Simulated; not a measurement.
# TaS2: stress in a strained cell, part 2 of 2

Aim: deform TaS2 (zz strain of +2 %) and compute stress, forces and field gradients with LAPW, PAW and all-electron datasets made for the crystal.

DFT PBE; a database cell (COD). «Crystal datasets» are all-electron PAW datasets made for this crystal. Earlier steps stand in the parts before.

## Step 5: All-electron PAW on datasets made for the crystal

input.yaml reads:

```yaml
crystal:
  lattice:
    - [3.3140007846, 0.0, 0.0]
    - [-1.6570003923, 2.8700088676, 0.0]
    - [0.0, 0.0, 12.33894]
  atoms:
    - { symbol: Ta, position: [0.0, 0.0, 0.25] }
    - { symbol: Ta, position: [0.0, 0.0, 0.75] }
    - { symbol: S, position: [0.3333333333, 0.6666666667, 0.1212] }
    - { symbol: S, position: [0.6666666667, 0.3333333333, 0.6212] }
    - { symbol: S, position: [0.3333333333, 0.6666666667, 0.3788] }
    - { symbol: S, position: [0.6666666667, 0.3333333333, 0.8788] }
kpoints:
  mp_grid: { grid: [7, 7, 2] }
scf:
  occupations: { method: fermi_dirac, width: 0.01 }
hamiltonian:
  xc: pbe
  pseudopotentials: { kind: all_electron, datasets: crystal }
output:
  forces: true
  stress: true
  eigenvalues: true
  efg: { contact_densities: true }
```

Command:

```bash
$ dft run input.yaml --threads 2 --pin off --max-ram 8192MiB --backend cpu --events-out ev --progress --plain --runs-dir out
```

The log of the run:

```text
hamiltonian.pseudopotentials.datasets: crystal makes datasets for this crystal and solves the spheres of its atoms anew in each pass: cutoff 400.0 eV, the density's 1600.0 eV; for an error of 0.50 meV an atom under PBE, 3.0 meV for the cell; an energy difference from a run of another recipe may be off by several times the error for the cell, under r2SCAN by more, where some 0.1 meV an atom stays at smaller errors; S in spheres of 1.111 Å, 6 of its electrons in bands; Ta in spheres of 1.376 Å, 27 of its electrons in bands
band count auto-derived: 51 (N_el = 78.0; filled up to band 39; 47 by the electrons, moments and atoms)
Ta: output.efg is read without spin–orbit coupling, which moves field gradients at and beside such atoms by some per cent and up to a factor of two; PAW files take it under magnetization.noncollinear and magnetization.spin_orbit
Engine: dft
Pseudopotentials: kind: all_electron
Pseudopotential: Ta, paw, valence charge 27, recommended cutoff 400 eV (normal), Koelling and Harmon's equation, gaussian nucleus
Pseudopotential: S, paw, valence charge 6, recommended cutoff 400 eV (normal), Koelling and Harmon's equation, gaussian nucleus
Functional definition: PBE
  parameter kappa = 0.804
  parameter beta = 0.06672455060314922
  exchange = pbe_x(kappa = kappa, mu = beta*pi^2/3)
  correlation = pbe_c(beta = beta)
Crystal: 6 atoms, lattice volume = 117.358 Å³
Basis set: ecut = 400 eV, 2177 PW (Γ), exchange–correlation on 48×48×162 points (8 copies of the dense FFT grid, shifted against one another)
Bands: 51, of which v1, the nominal top of the filled ones, is band 39 counted from 1 (38 counted from 0)
Symmetry: 24 space group operations
Space group: P63/mmc (ITA 194), of the structure as read, at distance tolerance 4.9e-5 Å
k-points: 16 of 98
Non-local potential: Ta, projectors of the file, l = 0: 2, l = 1: 2, l = 2: 1, l = 3: 2
Non-local potential: S, projectors of the file, l = 0: 1, l = 1: 1, l = 2: 2
PAW form: soft (Blöchl's): semilocal exchange-correlation on the pseudo side does not see the compensation charge
PAW one-centre angular grid: Ta, 590 points (default); XC on its mesh's 1823 points in the sphere
PAW one-centre angular grid: S, 110 points (default); XC on its mesh's 1917 points in the sphere
Initial density: superposition of atomic densities (neutral atoms: chi_scale 0, normalization atom)
Initial wavefunctions: pseudopotential atomic-orbital guess
Functional: x = pbe(κ = 0.804, μ = 0.2195149727645171), c = pbe(β = 0.06672455060314922)
iter 1 solved again at ethr=1.64e-2 eV; its pass at ethr=1.00e-1 eV (dr2=1.28e1 eV) is discarded
SCF iter   1: F=—  HF=-892598.349418 eV  |F-HF|=—  |Δ(HF+E_count)|=         —  Δρ=7.57e-2  dr2=1.22e1  ethr=1.64e-2  ⟨swp⟩=2.6  Hψ=4096  notcnv=0
preconditioner: auto → LDOS  [insulator: Δε(μ)=0.127 eV  Ē_g=15.871 eV  σ=0.010 eV  W_gap=0.79  n_scr=40 (ndim 8)  ℏωp=27.0 eV  f_vac=0.020  D(μ)=6.71/eV (n_scr^D=66)  ε∞_Penn≈3.9  β→1.0]
SCF iter   2: F=—  HF=-892595.246825 eV  |F-HF|=—  |Δ(HF+E_count)|=    3.10e0  Δρ=4.07e-2  dr2=2.76e0  ethr=1.56e-2  ⟨swp⟩=3.5  Hψ=2065  notcnv=0
SCF iter   3: F=—  HF=-892595.402163 eV  |F-HF|=—  |Δ(HF+E_count)|=   1.55e-1  Δρ=2.16e-2  dr2=1.07e0  ethr=3.54e-3  ⟨swp⟩=3.7  Hψ=2034  notcnv=0  defer=2
iter 4 solved again at ethr=1.23e-4 eV; its pass at ethr=1.37e-3 eV (dr2=9.58e-2 eV) is discarded
SCF iter   4: F=—  HF=-892595.234973 eV  |F-HF|=—  |Δ(HF+E_count)|=   1.67e-1  Δρ=7.03e-3  dr2=9.44e-2  ethr=1.23e-4  ⟨swp⟩=2.8  Hψ=3742  notcnv=0  defer=6
SCF iter   5: F=—  HF=-892595.196184 eV  |F-HF|=—  |Δ(HF+E_count)|=   3.88e-2  Δρ=2.82e-3  dr2=2.00e-2  ethr=1.21e-4  ⟨swp⟩=3.2  Hψ=1666  notcnv=0  defer=6
SCF iter   6: F=—  HF=-892595.198858 eV  |F-HF|=—  |Δ(HF+E_count)|=   2.67e-3  Δρ=9.36e-4  dr2=1.77e-3  ethr=2.56e-5  ⟨swp⟩=4.3  Hψ=2152  notcnv=0  defer=6
SCF iter   7: F=—  HF=-892595.198760 eV  |F-HF|=—  |Δ(HF+E_count)|=   9.83e-5  Δρ=5.05e-4  dr2=3.09e-4  ethr=2.27e-6  ⟨swp⟩=3.4  Hψ=1569  notcnv=0  defer=7
SCF iter   8: F=—  HF=-892595.198857 eV  |F-HF|=—  |Δ(HF+E_count)|=   9.75e-5  Δρ=1.04e-4  dr2=1.27e-5  ethr=3.96e-7  ⟨swp⟩=3.4  Hψ=1928  notcnv=0  defer=6
SCF iter   9: F=—  HF=-892595.198906 eV  |F-HF|=—  |Δ(HF+E_count)|=   4.87e-5  Δρ=2.43e-5  dr2=7.43e-7  ethr=1.63e-8  ⟨swp⟩=3.3  Hψ=1676  notcnv=0  defer=4
SCF iter  10: F=-892595.198906 eV  HF=-892595.198906 eV  |F-HF|=1.25e-8  |Δ(HF+E_count)|=   3.76e-7  Δρ=5.70e-6  dr2=2.05e-8  ethr=9.52e-10  ⟨swp⟩=3.3  Hψ=1656  notcnv=0  defer=4
SCF 1 converged in 10 iterations: F = -892595.198908 eV  dr2 = 2.05e-8
  Residual-converged pass: ⟨swp⟩=3.8  Hψ=1728  notcnv=0  max |occ|·‖R‖ = 6.6e-6 eV (tolerance 6.7e-6 eV)  dr2=2.10e-8  dr2_onsite=3.76e-8  max |Δocc| = 1.9e-10
SCF converged after 10 iterations
Free energy (F): -892595.198908 eV
Harris-Foulkes:  -892595.198908 eV  (|F-HF|=1.25e-8)
Internal energy: -892595.197309 eV  (E = F + TS)
E sigma→0 (E₀):  -892595.198109 eV
Entropy (-TS):   -0.001598 eV (-0.266 meV/atom)
Past the cutoff: the bands carry plane waves up to 1.75 times it, of which those up to 1.5 times it add -0.000465 eV an atom, each by itself; the spheres take 0.000321 eV an atom off the energy for waves past 1.75 times it
By the cutoff:   a pressure is off by up to 0.007 GPa (1.2 times the spheres' own share and the shells' term, over an atom's volume, and 0.004 GPa: a bound that held against runs at twice the plane waves)
Past the cutoffs: a stress includes 0.0003 GPa for waves and charges beyond them, in addition to the slope of what the spheres take
In the spheres:  the bands' charges fall short by 6.0e-7 e at most (sound up to 1e-3)
Fermi energy:    11.925626 eV
--- Per-component energies (eV) ---
  The terms above E_closure are by the made datasets' own strengths, without shells solved beside the bands.
--- Forces (eV/Å), atoms counted from 1 ---
  atom   1  Ta     0.00000000     0.00000000     0.00000000
  atom   2  Ta     0.00000000    -0.00000000     0.00000000
  atom   3  S      0.00000000    -0.00000000     0.42179956
  atom   4  S     -0.00000000     0.00000000     0.42179956
  atom   5  S     -0.00000000    -0.00000000    -0.42179956
  atom   6  S      0.00000000     0.00000000    -0.42179956
  max |Σ_I F_I| component: 5.55e-17 eV/Å
--- Stress (GPa, compression-positive) ---
        1.329521       0.000000       0.000000
       -0.000000       1.329521       0.000000
        0.000000       0.000000      -1.504539
  P = ⅓ Tr σ = 0.3848 GPa (3.848 kbar)
--- PAW observables at the nuclei: V_zz in 10²¹ V/m², potentials from the cell's mean, atoms counted from 1 ---
  atom   1  Ta V_zz =   -15.356809   η = 0.0000   by run symmetry: allowed
            electrostatic potential = -14487.700819 V   contact ρ = 8150592.103708 e/Å³
  atom   2  Ta V_zz =   -15.356809   η = 0.0000   by run symmetry: allowed
            electrostatic potential = -14487.700819 V   contact ρ = 8150592.103708 e/Å³
  atom   3  S  V_zz =    -2.891638   η = 0.0000   by run symmetry: allowed
            electrostatic potential = -1637.137129 V   contact ρ = 19787.905690 e/Å³
  atom   4  S  V_zz =    -2.891638   η = 0.0000   by run symmetry: allowed
            electrostatic potential = -1637.137129 V   contact ρ = 19787.905690 e/Å³
  atom   5  S  V_zz =    -2.891638   η = 0.0000   by run symmetry: allowed
            electrostatic potential = -1637.137129 V   contact ρ = 19787.905690 e/Å³
  atom   6  S  V_zz =    -2.891638   η = 0.0000   by run symmetry: allowed
            electrostatic potential = -1637.137129 V   contact ρ = 19787.905690 e/Å³
--- Band table (eV; the first three rows and the last of 16) ---
  k-point 0: bands = ["-56.0232", "-56.0232", "-22.5471", "-22.5470", "-22.4143", "-22.4143", "-22.4143", "-22.4143", "-7.8910", "-7.8910", "-7.8609", "-7.8609", "-7.8602", "-7.8602", "-7.8600", "-7.8600", "-7.8600", "-7.8600", "-7.8489", "-7.8489", "-7.8489", "-7.8489", "-2.2034", "-1.9524", "-0.8366", "-0.3905", "5.7661", "6.8712", "9.3078", "9.6271", "9.6271", "9.6625", "9.6625", "10.7199", "10.7199", "10.7541", "10.7541", "11.5337", "12.4438", "13.4762", "15.1183", "15.1183", "15.1552", "15.1552", "15.2621", "15.2621"]
  k-point 1: bands = ["-56.0232", "-56.0232", "-22.5470", "-22.5470", "-22.4143", "-22.4143", "-22.4143", "-22.4143", "-7.8910", "-7.8910", "-7.8609", "-7.8609", "-7.8602", "-7.8602", "-7.8600", "-7.8600", "-7.8600", "-7.8600", "-7.8489", "-7.8489", "-7.8489", "-7.8489", "-2.0943", "-2.0943", "-0.6007", "-0.6007", "6.2316", "6.2316", "9.6445", "9.6445", "9.6445", "9.6445", "10.3085", "10.3085", "10.7374", "10.7374", "10.7374", "10.7374", "13.1645", "13.1645", "15.1236", "15.1236", "15.1236", "15.1236", "15.2963", "15.2963"]
  k-point 2: bands = ["-56.0204", "-56.0204", "-22.5357", "-22.5357", "-22.4746", "-22.4746", "-22.4282", "-22.4282", "-7.8874", "-7.8873", "-7.8638", "-7.8638", "-7.8621", "-7.8621", "-7.8583", "-7.8583", "-7.8578", "-7.8578", "-7.8508", "-7.8508", "-7.8492", "-7.8492", "-1.9211", "-1.6740", "-0.7243", "-0.3161", "6.1188", "7.2066", "8.8117", "8.8816", "8.9290", "9.8571", "9.9155", "9.9313", "10.2759", "10.3574", "10.5376", "11.5168", "12.3183", "12.8031", "14.6778", "14.9672", "15.1507", "15.1767", "15.3721", "15.3882"]
  k-point 15: bands = ["-56.0072", "-56.0072", "-22.6683", "-22.6683", "-22.5814", "-22.5814", "-22.4814", "-22.4814", "-7.8809", "-7.8809", "-7.8698", "-7.8698", "-7.8621", "-7.8621", "-7.8569", "-7.8569", "-7.8542", "-7.8542", "-7.8540", "-7.8540", "-7.8499", "-7.8499", "-0.1705", "-0.1705", "0.0467", "0.0467", "7.0020", "7.0020", "7.0896", "7.0896", "8.2362", "8.2362", "8.6312", "8.6312", "9.0922", "9.0922", "10.1693", "10.1693", "12.3966", "12.3966", "14.7733", "14.7733", "15.8628", "15.8628", "16.6581", "16.6581"]
```

Wall time 11 s (2 threads of Intel Xeon Platinum 8488C (Sapphire Rapids), shared host); peak memory 0.9 GiB.

Result: pressure 0.38 GPa; no gap; largest force 0.422 eV/Å; Vzz Ta1 -15.36 (η = 0.00), S3 -2.89 (η = 0.00) (10²¹ V/m²).

## Step 6: Side by side

Stress (GPa, compression positive):

```csv
method,xx,yy,zz,yz,xz,xy
LAPW,1.33,1.33,-1.50,0.00,0.00,0.00
PAW,1.26,1.26,-1.56,0.00,0.00,0.00
crystal datasets,1.33,1.33,-1.50,0.00,0.00,0.00
```

Forces (eV/Å):

```csv
atom,LAPW x,LAPW y,LAPW z,PAW x,PAW y,PAW z,crystal datasets x,crystal datasets y,crystal datasets z
Ta1,0.000,0.000,0.000,0.000,0.000,0.000,0.000,0.000,0.000
Ta2,0.000,0.000,0.000,0.000,0.000,0.000,0.000,0.000,0.000
S3,0.000,0.000,0.422,0.000,0.000,0.427,0.000,0.000,0.422
S4,0.000,0.000,0.422,0.000,0.000,0.427,0.000,0.000,0.422
S5,0.000,0.000,-0.422,0.000,0.000,-0.427,0.000,0.000,-0.422
S6,0.000,0.000,-0.422,0.000,0.000,-0.427,0.000,0.000,-0.422
```

```
          method  pressure (GPa)  largest force (eV/Å)  Vzz Ta1 (10²¹ V/m²)  Vzz S3 (10²¹ V/m²)  SCF cycles, all passes
            LAPW            0.39                 0.422                    –                   –                       9
             PAW            0.32                 0.427               -15.99               -2.89                       7
crystal datasets            0.38                 0.422               -15.36               -2.89                      10
```

## Step 7: Results

What follows sums up all 2 parts.

| quantity | value |
| --- | --- |
| pressure | LAPW 0.39, PAW 0.32, crystal datasets 0.38 GPa |
| largest shear or deviatoric stress (LAPW) | 1.89 GPa |

In words: The largest part of the stress beyond the pressure is 1.89 GPa in size, in the zz component; the atoms are carried along and not relaxed. No run of the undeformed cell stands beside it, so the pressure holds what the given cell had before the change. PAW: stress within 0.07 GPa of LAPW, forces within 5 meV/Å. Crystal datasets: stress within 0.01 GPa of LAPW, forces within 1 meV/Å. Spin-orbit coupling is left out, though the cell holds Ta; in elements this heavy it can shift bands and gaps by tenths of an eV.
